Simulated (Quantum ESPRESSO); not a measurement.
## LaH3 under changes of volume

One of the cells (10.818 Å³/atom); the others are scaled copies at fixed shape and fractional positions:

```
La H
1.0
     0.00000    2.78648    2.78648
     2.78648    0.00000    2.78648
     2.78648    2.78648    0.00000
La H
1 3
Direct
  0.00000 0.00000 0.00000
  0.25000 0.25000 0.25000
  0.75000 0.75000 0.75000
  0.50000 0.50000 0.50000
```

The cell comes from a database or a generator and needn't be the stable form of this composition.

```yaml
Program: Quantum ESPRESSO 7.5
Functional: PBE
Potentials_or_basis: SSSP 1.3 efficiency PBE
Cutoff: 816 eV
Density_cutoff: 6531 eV
k_mesh: 8 × 8 × 8
Occupations: fermi-dirac, width 0.05 eV
Spin: no spin polarisation
```

```csv
volume (Å³/atom),energy over the lowest point (meV/atom),pressure (GPa)
10.169,?,?
10.385,4.60,3.5
10.601,1.13,1.7
10.818,0.00,0.0
11.034,1.00,-1.5
11.250,3.93,-2.8
11.467,8.62,-4.1
```

Problem. What does the run at 10.169 Å³/atom give?

Solution. Energy over the lowest point 10.66 meV/atom; pressure 5.5 GPa.

Worked out: A Birch-Murnaghan fit of order 3 (a polynomial in V^(-2/3)) to the other rows has its minimum at 10.82 Å³/atom with B0 = V·E''(V) = 79 GPa and B' = 3.9. It gives 10.66 meV/atom at 10.169 Å³/atom, against the run's 10.66, and -dE/dV = 5.5 GPa, against 5.5.

Energies are extrapolated to zero smearing.

Run times: 7 timed runs behind this (PBE single point; inputs of 4 atoms) took 53 s to 2 min of wall time each (median 76 s), on one thread of Arm Neoverse V1. Launch command: `OMP_NUM_THREADS=1 pw.x -in pw.in > pw.out`. The hosts were shared with other jobs.
